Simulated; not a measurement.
# FeB: one candidate structure, part 2 of 3

Aim: relax FeB from this start, structure listed in a database for this formula (Cmcm, No. 63), and see where it ends.

DFT PBE, scalar-relativistic, plane waves, PAW.

## (3) The relaxation

input.yaml reads:

```yaml
crystal:
  lattice:
    - [1.45245122, -3.79189529, 0.0]
    - [1.45245122, 3.79189529, 0.0]
    - [0.0, 0.0, 2.92077102]
  atoms:
    - { symbol: Fe, position: [0.85423014, 0.14576986, 0.75], spin: 1.74 }
    - { symbol: Fe, position: [0.14576986, 0.85423014, 0.25], spin: 1.74 }
    - { symbol: B, position: [0.56660974, 0.43339026, 0.75] }
    - { symbol: B, position: [0.43339026, 0.56660974, 0.25] }
basis:
  ecutwfc: 420
kpoints:
  mp_grid: { grid: [16, 16, 16] }
hamiltonian:
  xc: pbe
scf:
  occupations: { method: gaussian, width: 0.1 }
output:
  forces: true
  stress: true
  eigenvalues: true
  populations: true
magnetization:
  spin_polarized: true
relax:
  adjacent_minimum: "off"
  f_tol: 0.01
  max_steps: 80
  cell: { stress_tol: 0.05 }
```

Launch:

```sh
dft run input.yaml --threads 1 --pin off --max-ram 2560MiB --backend cpu --events-out ev --progress --plain --runs-dir out
```

Log:

```text
Warning: RAYON_NUM_THREADS=1 ignored (pool sized by the plan → 1); use --threads N
Engine: dft, aarch64-unknown-linux-gnu
Pseudopotentials: kind: paw
Pseudopotential: Fe, paw, valence charge 16, recommended cutoff 420 eV (normal), Fe.paw
Pseudopotential: B, paw, valence charge 3, recommended cutoff 420 eV (normal), B.paw
Functional definition: PBE
  parameter kappa = 0.804
  parameter beta = 0.06672455060314922
  exchange = pbe_x(kappa = kappa, mu = beta*pi^2/3)
  correlation = pbe_c(beta = beta)
Crystal: 4 atoms, lattice volume = 32.173 Å³
Basis set: ecut = 420 eV, 621 PW (Γ), exchange–correlation on 60×60×40 points (8 copies of the dense FFT grid, shifted against one another)
Bands: 25, of which v1, the nominal top of the filled ones, is band 19 counted from 1 (18 counted from 0)
Symmetry: 8 space group operations
Space group: Cmcm (ITA 63), of the structure as read, at distance tolerance 3.2e-5 Å
Magnetic group: BNS 63.457 (UNI 555), of the structure as read, at distance tolerance 3.2e-5 Å
k-points: 657 of 4096
Non-local potential: Fe, projectors of the file, l = 0: 3, l = 1: 2, l = 2: 3, l = 3: 1
Non-local potential: B, projectors of the file, l = 0: 2, l = 1: 2, l = 2: 1
PAW form: soft (Blöchl's): semilocal exchange-correlation on the pseudo side does not see the compensation charge
PAW one-centre angular grid: Fe, 590 points (default); XC on 64 Gauss nodes
PAW one-centre angular grid: B, 110 points (default); XC on 64 Gauss nodes
Initial density: superposition of atomic densities (chi_scale 0.1, normalization cell)
Starting moments: Σ|m| = 3.48 μB on 2 of 4 sites
Initial wavefunctions: pseudopotential atomic-orbital guess
Functional: x = pbe(κ = 0.804, μ = 0.2195149727645171), c = pbe(β = 0.06672455060314922)
SCF iter   1: F=—  HF=-9276.298463 eV  |F-HF|=—  |Δ(HF+E_count)|=         —  Δρ=1.09e-1 (↑8.31e-2 ↓1.09e-1)  dr2=1.12e1  dr2_m=1.52e-1  M=3.296 μB ∫|m|=3.480 μB  β_m=0.30  ethr=3.10e-3  ⟨swp⟩=5.2  Hψ=118830  notcnv=0
Mixer restart at iter 1: flushing history
preconditioner: auto → Kerker (q_TF=auto, 2.805 Å⁻¹)  [metal: Δε(μ)=0.003 eV  Ē_g=7.988 eV  σ=0.100 eV  W_gap=0.02  n_scr=12 (ndim 8)  ℏωp=30.7 eV  f_vac=0.000  D(μ)=2.40/eV (n_scr^D=26)]
spin=Collinear: Kerker preconditioning applied to the charge; magnetization (m = ρ↑ − ρ↓) channel mixes plain (no charge-response kernel on spin).
SCF iter   2: F=—  HF=-9272.797327 eV  |F-HF|=—  |Δ(HF+E_count)|=    3.50e0  Δρ=4.64e-2 (↑2.43e-2 ↓4.64e-2)  dr2=1.62e0  dr2_m=1.57e-1  M=3.365 μB ∫|m|=3.590 μB  β_m=0.37  ethr=3.10e-3  ⟨swp⟩=3.5  Hψ=77359  notcnv=0  defer=1023
SCF iter   3: F=—  HF=-9273.075615 eV  |F-HF|=—  |Δ(HF+E_count)|=   2.78e-1  Δρ=2.14e-2 (↑2.14e-2 ↓1.41e-2)  dr2=1.59e-1  dr2_m=5.69e-2  M=3.340 μB ∫|m|=3.617 μB  β_m=0.58  ethr=3.10e-3  ⟨swp⟩=2.0  Hψ=49503  notcnv=0  defer=935
SCF iter   4: F=—  HF=-9274.112470 eV  |F-HF|=—  |Δ(HF+E_count)|=         —  Δρ=1.43e-2 (↑8.62e-3 ↓1.43e-2)  dr2=1.31e-1  dr2_m=5.19e-3  M=3.178 μB ∫|m|=3.506 μB  β_m=0.58  ethr=4.20e-4  ⟨swp⟩=2.8  Hψ=65923  notcnv=0  defer=936
Mixer restart at iter 4: flushing history
SCF iter   5: F=—  HF=-9274.281150 eV  |F-HF|=—  |Δ(HF+E_count)|=   1.69e-1  Δρ=8.37e-3 (↑5.62e-3 ↓8.37e-3)  dr2=1.94e-2  dr2_m=1.06e-2  M=3.101 μB ∫|m|=3.432 μB  β_m=0.72  ethr=3.43e-4  ⟨swp⟩=2.5  Hψ=57838  notcnv=0  defer=928
SCF iter   6: F=—  HF=-9274.309799 eV  |F-HF|=—  |Δ(HF+E_count)|=   2.86e-2  Δρ=7.76e-3 (↑2.71e-3 ↓7.76e-3)  dr2=3.28e-2  dr2_m=2.58e-3  M=3.056 μB ∫|m|=3.389 μB  β_m=0.85  ethr=5.09e-5  ⟨swp⟩=2.9  Hψ=66679  notcnv=0  defer=934
SCF iter   7: F=—  HF=-9274.303785 eV  |F-HF|=—  |Δ(HF+E_count)|=   6.01e-3  Δρ=7.66e-3 (↑6.57e-3 ↓7.66e-3)  dr2=4.88e-2  dr2_m=2.12e-4  M=3.004 μB ∫|m|=3.324 μB  β_m=0.82  ethr=5.09e-5  ⟨swp⟩=2.2  Hψ=65051  notcnv=0  defer=949
SCF iter   8: F=—  HF=-9274.308058 eV  |F-HF|=—  |Δ(HF+E_count)|=   4.27e-3  Δρ=2.58e-3 (↑2.58e-3 ↓2.42e-3)  dr2=5.69e-3  dr2_m=1.36e-5  M=3.024 μB ∫|m|=3.347 μB  β_m=0.91  ethr=5.09e-5  ⟨swp⟩=2.1  Hψ=56639  notcnv=0  defer=961
SCF iter   9: F=—  HF=-9274.308901 eV  |F-HF|=—  |Δ(HF+E_count)|=   8.42e-4  Δρ=6.12e-4 (↑5.19e-4 ↓6.12e-4)  dr2=3.05e-4  dr2_m=1.74e-6  M=3.034 μB ∫|m|=3.357 μB  β_m=0.74  ethr=1.50e-5  ⟨swp⟩=2.1  Hψ=41600  notcnv=0  defer=964
SCF iter  10: F=—  HF=-9274.308933 eV  |F-HF|=—  |Δ(HF+E_count)|=   3.22e-5  Δρ=6.84e-5 (↑4.83e-5 ↓6.84e-5)  dr2=3.19e-6  dr2_m=6.04e-8  M=3.036 μB ∫|m|=3.360 μB  β_m=0.87  ethr=8.02e-7  ⟨swp⟩=2.4  Hψ=50035  notcnv=0  defer=963
SCF iter  11: F=—  HF=-9274.308937 eV  |F-HF|=—  |Δ(HF+E_count)|=   3.92e-6  Δρ=1.16e-5 (↑5.26e-6 ↓1.16e-5)  dr2=6.58e-8  dr2_m=5.75e-9  M=3.036 μB ∫|m|=3.360 μB  β_m=0.93  ethr=8.40e-9  ⟨swp⟩=2.3  Hψ=53829  notcnv=0  defer=963
SCF iter  12: F=-9274.308937 eV  HF=-9274.308937 eV  |F-HF|=2.94e-9  |Δ(HF+E_count)|=   3.69e-9  Δρ=2.08e-6 (↑1.88e-6 ↓2.08e-6)  dr2=3.33e-9  dr2_m=4.41e-11  M=3.036 μB ∫|m|=3.360 μB  ethr=1.73e-10  ⟨swp⟩=5.8  Hψ=124903  notcnv=0
SCF 1 converged in 12 iterations: F = -9274.308937 eV  dr2 = 3.33e-9
relax step   1: F+E_penalty+E_count = -9274.30893698 eV  Δ(F+E_penalty+E_count) = +0.000e0 eV  max|allowed force component| = 3.205e-1 eV/Å  Δτ_max = 0.0000 Å  P = +0.074 GPa  Ω = 32.173 Å³  (12 SCF iters, dr2 threshold 1.00e-7 eV, accepted)
Crystal: 4 atoms, lattice volume = 32.196 Å³
Initial density: handed on by an earlier stage of this run
Starting moments: Σ|m| = 3.48 μB on 2 of 4 sites; this step starts from the density that it was given
Initial wavefunctions: those handed on with the density
iter 1 solved again at ethr=1.57e-6 eV; its pass at ethr=3.10e-3 eV (dr2=5.98e-4 eV) is discarded
SCF iter   1: F=—  HF=-9274.316180 eV  |F-HF|=—  |Δ(HF+E_count)|=         —  Δρ=2.52e-3 (↑2.52e-3 ↓2.42e-3)  dr2=6.17e-4  dr2_m=1.55e-3  M=2.992 μB ∫|m|=3.323 μB  β_m=0.65  ethr=1.57e-6  ⟨swp⟩=2.0  Hψ=156226  notcnv=0
preconditioner: auto → none  [metal: Δε(μ)=0.000 eV  Ē_g=7.643 eV  σ=0.100 eV  W_gap=0.00  n_scr=4 (ndim 8)  ℏωp=30.7 eV  f_vac=0.000  D(μ)=2.83/eV (n_scr^D=38)]
SCF iter   2: F=—  HF=-9274.316039 eV  |F-HF|=—  |Δ(HF+E_count)|=   1.42e-4  Δρ=1.34e-3 (↑8.65e-4 ↓1.34e-3)  dr2=1.37e-4  dr2_m=3.39e-4  M=2.988 μB ∫|m|=3.318 μB  β_m=0.65  ethr=1.57e-6  ⟨swp⟩=2.1  Hψ=49423  notcnv=0
SCF iter   3: F=—  HF=-9274.316220 eV  |F-HF|=—  |Δ(HF+E_count)|=   1.81e-4  Δρ=1.21e-3 (↑1.21e-3 ↓2.94e-4)  dr2=3.85e-4  dr2_m=1.27e-4  M=2.979 μB ∫|m|=3.308 μB  β_m=0.56  ethr=3.61e-7  ⟨swp⟩=2.1  Hψ=58672  notcnv=0
SCF iter   4: F=—  HF=-9274.316088 eV  |F-HF|=—  |Δ(HF+E_count)|=   1.32e-4  Δρ=2.95e-4 (↑1.09e-4 ↓2.95e-4)  dr2=2.98e-5  dr2_m=3.43e-6  M=2.980 μB ∫|m|=3.309 μB  β_m=0.56  ethr=3.61e-7  ⟨swp⟩=2.0  Hψ=58162  notcnv=0
SCF iter   5: F=—  HF=-9274.316089 eV  |F-HF|=—  |Δ(HF+E_count)|=   1.16e-6  Δρ=1.18e-4 (↑1.18e-4 ↓8.63e-5)  dr2=2.09e-6  dr2_m=2.57e-6  M=2.978 μB ∫|m|=3.307 μB  β_m=0.57  ethr=7.84e-8  ⟨swp⟩=2.5  Hψ=56501  notcnv=0
SCF iter   6: F=—  HF=-9274.316089 eV  |F-HF|=—  |Δ(HF+E_count)|=   3.57e-7  Δρ=2.89e-5 (↑2.15e-5 ↓2.89e-5)  dr2=8.65e-8  dr2_m=1.60e-7  M=2.977 μB ∫|m|=3.306 μB  β_m=0.71  ethr=5.50e-9  ⟨swp⟩=2.3  Hψ=50445  notcnv=0
SCF iter   7: F=—  HF=-9274.316090 eV  |F-HF|=—  |Δ(HF+E_count)|=   5.95e-7  Δρ=2.81e-5 (↑9.31e-6 ↓2.81e-5)  dr2=4.35e-7  dr2_m=3.40e-8  M=2.977 μB ∫|m|=3.306 μB  β_m=0.75  ethr=2.28e-10  ⟨swp⟩=2.0  Hψ=57970  notcnv=0
SCF iter   8: F=-9274.316090 eV  HF=-9274.316090 eV  |F-HF|=5.19e-8  |Δ(HF+E_count)|=   5.08e-8  Δρ=9.54e-6 (↑4.32e-6 ↓9.54e-6)  dr2=5.74e-8  dr2_m=2.51e-9  M=2.977 μB ∫|m|=3.305 μB  ethr=2.28e-10  ⟨swp⟩=2.1  Hψ=100238  notcnv=0
SCF 2 converged in 8 iterations: F = -9274.316090 eV  dr2 = 5.74e-8
relax step   2: F+E_penalty+E_count = -9274.31608999 eV  Δ(F+E_penalty+E_count) = -7.153e-3 eV  max|allowed force component| = 1.954e-1 eV/Å  Δτ_max = 0.0074 Å  P = -0.437 GPa  Ω = 32.196 Å³  energy of the carried Pulay correction = -2.934e-5 eV  (8 SCF iters, dr2 threshold 4.00e-7 eV, accepted)
Crystal: 4 atoms, lattice volume = 31.972 Å³
iter 1 solved again at ethr=2.07e-5 eV; its pass at ethr=3.10e-3 eV (dr2=7.86e-3 eV) is discarded
SCF iter   1: F=—  HF=-9274.324500 eV  |F-HF|=—  |Δ(HF+E_count)|=         —  Δρ=9.44e-3 (↑9.44e-3 ↓5.53e-3)  dr2=7.86e-3  dr2_m=1.48e-2  M=2.841 μB ∫|m|=3.180 μB  β_m=0.65  ethr=2.07e-5  ⟨swp⟩=1.1  Hψ=160069  notcnv=0
preconditioner: auto → none  [metal: Δε(μ)=0.000 eV  Ē_g=7.684 eV  σ=0.100 eV  W_gap=0.00  n_scr=4 (ndim 8)  ℏωp=30.8 eV  f_vac=0.000  D(μ)=2.94/eV (n_scr^D=38)]
SCF iter   2: F=—  HF=-9274.322009 eV  |F-HF|=—  |Δ(HF+E_count)|=   2.49e-3  Δρ=5.71e-3 (↑1.88e-3 ↓5.71e-3)  dr2=1.19e-2  dr2_m=1.60e-3  M=2.842 μB ∫|m|=3.181 μB  β_m=0.46  ethr=2.07e-5  ⟨swp⟩=2.0  Hψ=65687  notcnv=0
SCF iter   3: F=—  HF=-9274.323474 eV  |F-HF|=—  |Δ(HF+E_count)|=   1.46e-3  Δρ=5.01e-3 (↑5.01e-3 ↓2.55e-3)  dr2=1.60e-3  dr2_m=4.00e-3  M=2.810 μB ∫|m|=3.147 μB  β_m=0.41  ethr=2.07e-5  ⟨swp⟩=2.0  Hψ=63411  notcnv=0
SCF iter   4: F=—  HF=-9274.323121 eV  |F-HF|=—  |Δ(HF+E_count)|=   3.52e-4  Δρ=1.35e-3 (↑1.29e-3 ↓1.35e-3)  dr2=2.95e-5  dr2_m=4.96e-4  M=2.793 μB ∫|m|=3.128 μB  β_m=0.61  ethr=4.22e-6  ⟨swp⟩=2.0  Hψ=51440  notcnv=0
SCF iter   5: F=—  HF=-9274.323397 eV  |F-HF|=—  |Δ(HF+E_count)|=   2.76e-4  Δρ=2.63e-4 (↑2.63e-4 ↓2.33e-4)  dr2=2.38e-5  dr2_m=1.52e-5  M=2.777 μB ∫|m|=3.110 μB  β_m=0.58  ethr=7.76e-8  ⟨swp⟩=2.7  Hψ=59774  notcnv=0
SCF iter   6: F=—  HF=-9274.323401 eV  |F-HF|=—  |Δ(HF+E_count)|=   3.63e-6  Δρ=7.28e-5 (↑6.32e-5 ↓7.28e-5)  dr2=6.00e-7  dr2_m=1.09e-6  M=2.775 μB ∫|m|=3.107 μB  β_m=0.69  ethr=6.27e-8  ⟨swp⟩=2.0  Hψ=46911  notcnv=0
SCF iter   7: F=—  HF=-9274.323402 eV  |F-HF|=—  |Δ(HF+E_count)|=   1.28e-6  Δρ=2.47e-5 (↑2.47e-5 ↓2.30e-5)  dr2=3.03e-8  dr2_m=1.42e-7  M=2.775 μB ∫|m|=3.107 μB  β_m=0.84  ethr=1.58e-9  ⟨swp⟩=2.0  Hψ=57987  notcnv=0
SCF iter   8: F=-9274.323402 eV  HF=-9274.323402 eV  |F-HF|=1.50e-9  |Δ(HF+E_count)|=   1.42e-7  Δρ=5.24e-6 (↑1.55e-6 ↓5.24e-6)  dr2=1.90e-9  dr2_m=2.67e-9  M=2.775 μB ∫|m|=3.106 μB  ethr=7.98e-11  ⟨swp⟩=2.9  Hψ=110560  notcnv=0
SCF 3 converged in 8 iterations: F = -9274.323402 eV  dr2 = 1.90e-9
relax step   3: F+E_penalty+E_count = -9274.32340219 eV  Δ(F+E_penalty+E_count) = -7.312e-3 eV  max|allowed force component| = 4.106e-2 eV/Å  Δτ_max = 0.0139 Å  P = +0.596 GPa  Ω = 31.972 Å³  energy of the carried Pulay correction = +2.487e-4 eV  (8 SCF iters, dr2 threshold 4.00e-7 eV, accepted)
[... 12 lines left out ...]
relax step   4: F+E_penalty+E_count = -9274.32338828 eV  Δ(F+E_penalty+E_count) = +1.391e-5 eV  max|allowed force component| = 9.353e-3 eV/Å  Δτ_max = 0.0030 Å  P = -0.538 GPa  Ω = 32.088 Å³  energy of the carried Pulay correction = +1.045e-4 eV  (8 SCF iters, dr2 threshold 4.00e-7 eV, accepted)
[... 12 lines left out ...]
relax step   5: F+E_penalty+E_count = -9274.32357794 eV  Δ(F+E_penalty+E_count) = -1.897e-4 eV  max|allowed force component| = 1.425e-3 eV/Å  Δτ_max = 0.0002 Å  P = +0.015 GPa  Ω = 32.025 Å³  energy of the carried Pulay correction = +1.827e-4 eV  (8 SCF iters, dr2 threshold 4.00e-7 eV, accepted)
[... 12 lines left out ...]
relax step   6: F+E_penalty+E_count = -9274.32344586 eV  Δ(F+E_penalty+E_count) = +1.321e-4 eV  max|allowed force component| = 1.396e-3 eV/Å  Δτ_max = 0.0000 Å  P = +0.008 GPa  Ω = 32.025 Å³  stress off target by 5.96e-2 GPa  SCF on the basis re-selected at this cell (its energy is not comparable with the rows above)  (7 SCF iters)
[... 8 lines left out ...]
relax step   7: F+E_penalty+E_count = -9274.32344688 eV  Δ(F+E_penalty+E_count) = -1.018e-6 eV  max|allowed force component| = 9.114e-4 eV/Å  Δτ_max = 0.0001 Å  P = -0.000 GPa  Ω = 32.025 Å³  energy of the carried Pulay correction = -7.945e-7 eV  (5 SCF iters, dr2 threshold 8.89e-9 eV, accepted)
iter 1 solved again at ethr=1.04e-8 eV; its pass at ethr=3.10e-3 eV (dr2=3.94e-6 eV) is discarded
SCF iter   1: F=—  HF=-9274.323447 eV  |F-HF|=—  |Δ(HF+E_count)|=         —  Δρ=1.24e-6 (↑8.20e-7 ↓1.24e-6)  dr2=2.25e-10  dr2_m=2.16e-10  M=2.764 μB ∫|m|=3.098 μB  β_m=0.65  ethr=1.04e-8  ⟨swp⟩=3.8  Hψ=227937  notcnv=0
SCF iter   2: F=—  HF=-9274.323447 eV  |F-HF|=—  |Δ(HF+E_count)|=   1.06e-8  Δρ=1.05e-6 (↑1.05e-6 ↓5.08e-7)  dr2=1.54e-10  dr2_m=1.45e-10  M=2.764 μB ∫|m|=3.098 μB  β_m=0.65  ethr=1.00e-12  ⟨swp⟩=3.0  Hψ=73413  notcnv=0
SCF iter   3: F=—  HF=-9274.323447 eV  |F-HF|=—  |Δ(HF+E_count)|=  6.91e-11  Δρ=5.74e-7 (↑3.89e-7 ↓5.74e-7)  dr2=1.73e-10  dr2_m=6.10e-12  M=2.764 μB ∫|m|=3.098 μB  β_m=0.57  ethr=1.00e-12  ⟨swp⟩=2.1  Hψ=54320  notcnv=0
SCF iter   4: F=—  HF=-9274.323447 eV  |F-HF|=—  |Δ(HF+E_count)|=  4.18e-11  Δρ=1.95e-7 (↑1.95e-7 ↓1.72e-7)  dr2=4.06e-11  dr2_m=3.34e-13  M=2.764 μB ∫|m|=3.098 μB  β_m=0.56  ethr=1.00e-12  ⟨swp⟩=2.1  Hψ=41654  notcnv=0
SCF iter   5: F=-9274.323447 eV  HF=-9274.323447 eV  |F-HF|=3.64e-12  |Δ(HF+E_count)|=  7.28e-12  Δρ=5.02e-8 (↑4.20e-8 ↓5.02e-8)  dr2=1.87e-12  dr2_m=3.33e-14  M=2.764 μB ∫|m|=3.098 μB  ethr=1.00e-12  ⟨swp⟩=3.5  Hψ=87515  notcnv=0
SCF 8 converged in 5 iterations: F = -9274.323447 eV  dr2 = 1.87e-12
relax step   8: F+E_penalty+E_count = -9274.32344721 eV  Δ(F+E_penalty+E_count) = -3.273e-7 eV  max|allowed force component| = 8.910e-4 eV/Å  Δτ_max = 0.0000 Å  P = -0.000 GPa  Ω = 32.025 Å³  stress off target by 2.10e-3 GPa  SCF on the basis re-selected at this cell (its energy is not comparable with the rows above)  (5 SCF iters)
basis re-selected at this cell: Δ(F+E_penalty+E_count) = -3.273e-7 eV, ΔP = +0.000 GPa vs the last step (what re-selecting the basis moved, of the pressure what is left beyond the Pulay correction that the steps carried, after the strain that the cell walked since its last selection, with what the two solves' SCF thresholds leave and, on support functions, any second-order correction that the steps lacked; it is no measure of the basis error at this ecutwfc). This SCF's stress stands 2.10e-3 GPa from its target on what of the cell is left free (relax.cell.stress_tol is 5.00e-2 GPa) and its largest allowed force component is 8.91e-4 eV/Å (relax.f_tol is 1.00e-2 eV/Å): within both
SCF converged after 5 iterations
Magnetization: 2.7639 μB (20.3820 up, 17.6180 down)
Absolute magnetization: 3.0979 μB (∫|ρ↑−ρ↓|, with the PAW one-centre terms)
Spin contamination: 0.0419 ħ² per cell (⟨S²⟩ above its minimum at these occupations)
Per-site moments (μB) at R_I (Å): [(1.4011203668979206, 0.8813225410007083), (1.4011203668979204, 0.8813225410007083), (-0.04060661068111957, 0.7446554516637824), (-0.040606610681119364, 0.7446554516637824)]
Free energy (F): -9274.323447 eV
Harris-Foulkes:  -9274.323447 eV  (|F-HF|=3.64e-12)
Internal energy: -9274.308441 eV  (E = F + TS)
E sigma→0 (E₀):  -9274.315944 eV
Entropy (-TS):   -0.015006 eV (-3.751 meV/atom)
Fermi energy:    18.473431 eV
--- Per-component energies (eV) ---
  E_band       = -380.883501
  E_kinetic    = 808.260612
  E_local      = -4522.750928  (includes V_loc(G=0)·N_el)
  E_nonlocal   = 452.371190
  E_hartree    = 1931.297853
  E_xc         = -304.292851
  E_vxc        = -385.729722  (∫ρ·V_xc dr)
  E_paw        = -2885.446562  (= ΣΔE_a)
  E_vpaw       = -595.632058  (= ΣTr[D̂ρ^β])
  E_aug_tail   = 0.001587  (compensation charges beyond the density's cutoff)
  E_ewald      = -4753.749342
  E_smearing   = -0.015006  (= −TS)
  E_closure    = 0.000000  (closes the sum)
  Σ components = -9274.323447   (vs F -9274.323447, Δ=0.00e0)
--- Forces (eV/Å), atoms counted from 1 ---
  atom   1  Fe     0.00000000    -0.00089103    -0.00000000
  atom   2  Fe    -0.00000000     0.00089103     0.00000000
  atom   3  B      0.00000000     0.00049661     0.00000000
  atom   4  B     -0.00000000    -0.00049661    -0.00000000
  max |Σ_I F_I| component: 0.00e0 eV/Å
--- Stress (GPa, compression-positive) ---
       -0.002095      -0.000000       0.000000
       -0.000000       0.000450      -0.000000
        0.000000      -0.000000       0.000674
  P = ⅓ Tr σ = -0.0003 GPa (-0.003 kbar)
--- Band table (eV; the first three rows and the last of 1314) ---
  k-point 0 ↑: bands = ["-69.6815", "-69.6328", "-35.8127", "-35.7922", "-35.7396", "-35.7331", "-35.6938", "-35.5251", "4.5753", "11.0531", "13.7955", "14.0314", "14.4561", "14.5125", "15.2924", "16.2621", "16.5667", "17.0229", "17.0844", "17.2767", "17.7034", "21.0280", "22.0172", "24.0159", "26.1564"]
  k-point 1 ↑: bands = ["-69.6809", "-69.6331", "-35.8134", "-35.7915", "-35.7399", "-35.7312", "-35.6965", "-35.5269", "4.6335", "11.0946", "13.5791", "14.0607", "14.4751", "14.5373", "15.2503", "16.1567", "16.6187", "17.0542", "17.0685", "17.2642", "17.7550", "21.0225", "22.0551", "24.1329", "26.3549"]
  k-point 2 ↑: bands = ["-69.6792", "-69.6342", "-35.8150", "-35.7895", "-35.7410", "-35.7260", "-35.7039", "-35.5324", "4.8074", "11.2102", "13.0775", "14.1442", "14.3800", "14.6571", "15.1323", "15.9005", "16.7560", "16.9948", "17.1612", "17.2350", "17.8932", "20.9886", "22.1709", "24.4562", "26.1591"]
  k-point 656 ↓: bands = ["-67.9661", "-67.9661", "-34.1915", "-34.1915", "-34.1000", "-34.1000", "-33.9596", "-33.9596", "8.6552", "8.6552", "12.5875", "12.5875", "15.7636", "15.7636", "16.4741", "16.4741", "17.4849", "17.4849", "18.5714", "18.5714", "19.5859", "19.5859", "24.5847", "24.5847", "28.9018"]
--- Relaxed structure (6 steps of the walk, 6 accepted, 2 SCFs on fresh bases) ---
  F+E_penalty+E_count = -9274.32344721 eV   max|allowed force component| = 8.910e-4 eV/Å   (the final SCF, on the basis selected at the relaxed cell)
  cell:  # Å, volume = 32.0252 Å³
    - [1.4457458089768693, -3.7591346528911904, 0.0]
    - [1.4457458089768693, 3.7591346528911904, 0.0]
    - [0.0, 0.0, 2.9463382044783804]
  atoms:
    - { symbol: Fe, position: [0.8572276752691756, 0.1427723247308243, 0.75] }
    - { symbol: Fe, position: [0.1427723247308243, 0.8572276752691756, 0.25000000000000006] }
    - { symbol: B, position: [0.56938866758688, 0.43061133241311994, 0.75] }
    - { symbol: B, position: [0.43061133241311994, 0.56938866758688, 0.25000000000000006] }
--- Löwdin populations: 4 sites ---
  site symbol       q [e]    m [muB]
     0     Fe     15.3571     1.4653
     1     Fe     15.3571     1.4653
     2      B      3.5473    -0.0732
     3      B      3.5473    -0.0732
  spilling = 0.005030 (of n_electrons = 38.000000)
```

It took 11 min on 1 thread of Arm Neoverse V1, shared host; peak memory 1 GiB.

Relaxation path:

```
step  E - E(step 1) (eV/cell)  largest force component (eV/Å)  pressure (GPa)  volume (Å³)
   1                   0.0000                          0.3205            0.07        32.17
   2                  -0.0072                          0.1954           -0.44        32.20
   3                  -0.0145                          0.0411            0.60        31.97
   4                  -0.0145                          0.0094           -0.54        32.09
   5                  -0.0146                          0.0014            0.01        32.02
   6                  -0.0145                          0.0014            0.01        32.02
   7                  -0.0145                          0.0009            0.00        32.03
   8                  -0.0145                          0.0009            0.00        32.03
```

Step 1 is the start. Steps 6, 8 each repeat the geometry before them on a plane-wave basis chosen anew, so the energy can jump there without any move.

Lengths and angles in the start's conventional setting:

|  | before | after | change |
| --- | --- | --- | --- |
| a (Å) | 2.905 | 2.891 | -0.5 % |
| b (Å) | 7.584 | 7.518 | -0.9 % |
| c (Å) | 2.921 | 2.946 | +0.9 % |
| volume (Å³/atom) | 8.04 | 8.01 | -0.5 % |
| shortest distance (Å) | 1.776 | 1.805 | +1.7 % |
| space group (0.01 Å) | Cmcm | Cmcm | same |

The run keeps the 8 symmetry operations of the start, so it could not have lowered the symmetry.

Per atom:

| atom | moment in the atom's sphere (μB) | Löwdin electrons |
| --- | --- | --- |
| Fe1 | 1.40 | 15.36 |
| Fe2 | 1.40 | 15.36 |
| B3 | -0.04 | 3.55 |
| B4 | -0.04 | 3.55 |

The Löwdin counts miss 0.19 of the 38 electrons, which the atomic orbitals do not span, so they are no charges.

[end of part 2 of 3]
